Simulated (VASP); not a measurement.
A calculation with VASP 6.6.1 of MnH2O2 (Pyrochroite) (ASE script, structure from a CIF):

run.py

```python
from ase.calculators.vasp import Vasp
from ase.dft.bandgap import bandgap
from ase.io import read

atoms = read('MnH2O2.cif', primitive_cell=True, subtrans_included=False)
atoms.set_initial_magnetic_moments([4.0, 0.0, 0.0, 0.0, 0.0])
calc = Vasp(
    directory='calc',
    xc='pbe',
    pp='PBE',
    setups='materialsproject',
    prec='Accurate',
    encut=520,
    ediff=1e-06,
    ismear=0,
    sigma=0.05,
    lreal=False,
    lasph=True,
    nelm=100,
    algo='Normal',
    isif=2,
    lwave=False,
    lcharg=True,
    ispin=2,
    lorbit=11,
    lmaxmix=4,
    lelf=True,
    lvhar=True,
    kpts=[9, 9, 6],
    gamma=True,
    nbands=26,
)
atoms.calc = calc

print('energy (eV):', atoms.get_potential_energy())
print('free energy (eV):', atoms.get_potential_energy(force_consistent=True))
print('forces (eV/A):')
print(atoms.get_forces())
print('stress (eV/A^3, Voigt):', atoms.get_stress())
print('Fermi level (eV):', calc.get_fermi_level())
print('moment (muB):', atoms.get_magnetic_moment())
print('site moments (muB):', atoms.get_magnetic_moments())
gap, top, bottom = bandgap(calc)
print('band gap (eV):', gap, 'from (spin, k, band)', top, 'to', bottom)
```

MnH2O2.cif

```cif
data_MnH2O2
_cell_length_a 3.25000000
_cell_length_b 3.25000000
_cell_length_c 4.48000000
_cell_angle_alpha 90.00000000
_cell_angle_beta 90.00000000
_cell_angle_gamma 120.00000000
_space_group_name_H-M_alt 'P-3m1'
_space_group_name_Hall '-P 3 2"'
_space_group_IT_number 164
loop_
_space_group_symop_operation_xyz
'x,y,z'
'-x,-y,-z'
'-y,x-y,z'
'y,-x+y,-z'
'-x+y,-x,z'
'x-y,x,-z'
'y,x,-z'
'-y,-x,z'
'x-y,-y,-z'
'-x+y,y,z'
'-x,-x+y,-z'
'x,x-y,z'
loop_
_atom_site_label
_atom_site_type_symbol
_atom_site_symmetry_multiplicity
_atom_site_Wyckoff_symbol
_atom_site_fract_x
_atom_site_fract_y
_atom_site_fract_z
_atom_site_occupancy
Mn1 Mn 1 a 0.0000000000 0.0000000000 0.0000000000 1
O1 O 2 d 0.6666666667 0.3333333333 0.7740000000 1
H1 H 2 d 0.6666666667 0.3333333333 0.5540000000 1
```

Potentials or basis: VASP PAW PBE potentials, release 64 (Mn_pv, O, H).

The run is started by

```sh
$ python run.py
```

Write the same calculation in another form: native input, structure from a POSCAR.

As run:

The input INCAR:

```
PREC = Accurate
ENCUT = 520
EDIFF = 1E-6
ISMEAR = 0
SIGMA = 0.05
LREAL = False
LASPH = True
NELM = 100
ALGO = Fast
ISIF = 2
LWAVE = False
LCHARG = False
ISPIN = 2
MAGMOM = 4 0 0 0 0
LORBIT = 11
LMAXMIX = 4
GGA = PE
NBANDS = 26
```

The input KPOINTS:

```
regular mesh
0
Gamma
  9 9 6
```

POSCAR

```
MnH2O2
3.25
    1.000000000000      0.000000000000      0.000000000000
   -0.500000000000      0.866025403785      0.000000000000
    0.000000000000      0.000000000000      1.378461538462
Mn O H
1 2 2
Direct
    0.0000000000      0.0000000000      0.0000000000
    0.6666666667      0.3333333333      0.7740000000
    0.3333333333      0.6666666667      0.2260000000
    0.6666666667      0.3333333333      0.5540000000
    0.3333333333      0.6666666667      0.4460000000
```

Potentials or basis: VASP PAW PBE potentials, release 64 (Mn_pv, O, H).

Run with:

```bash
$ cat potpaw_PBE.64/Mn_pv/POTCAR potpaw_PBE.64/O/POTCAR potpaw_PBE.64/H/POTCAR > POTCAR
$ mpirun -np 1 vasp_std > vasp.out
```

Both were run:

|  | ASE script, structure from a CIF | native input, structure from a POSCAR |
| --- | --- | --- |
| Pressure | 11.2 GPa | 11.2 GPa |
| Largest force | 1.266 eV/Å | 1.265 eV/Å |
| Band gap on the k mesh | 0.29 eV, indirect (least direct gap 0.47 eV) | 0.29 eV, indirect (least direct gap 0.47 eV) |
| Net moment | 5.00 μB per cell | 5.00 μB per cell |
| Site moments | Mn +4.48; O +0.10; H +0.01 μB | Mn +4.48; O +0.10; H +0.01 μB |
| Valence electrons inside the program's atomic spheres | Mn 11.39; O 5.13; H 0.72 | Mn 11.39; O 5.13; H 0.72 |

Keys that steer only the numerical path or the files written may differ.

Caveat: an odd mesh through Γ misses points on the zone boundary, where band edges often lie; a cell with one magnetic atom can't hold antiferromagnetic order, which such compounds often take; forces of over 1 eV/Å show positions far from the minimum, so gaps and moduli don't describe the material at rest.

Run times: of two timed runs behind this (PBE single point; inputs of 5 atoms), the shorter took 44 s of wall time and the longer 48 s, on one MPI rank of Intel Xeon 6975P-C (Granite Rapids). The hosts were shared with other jobs.
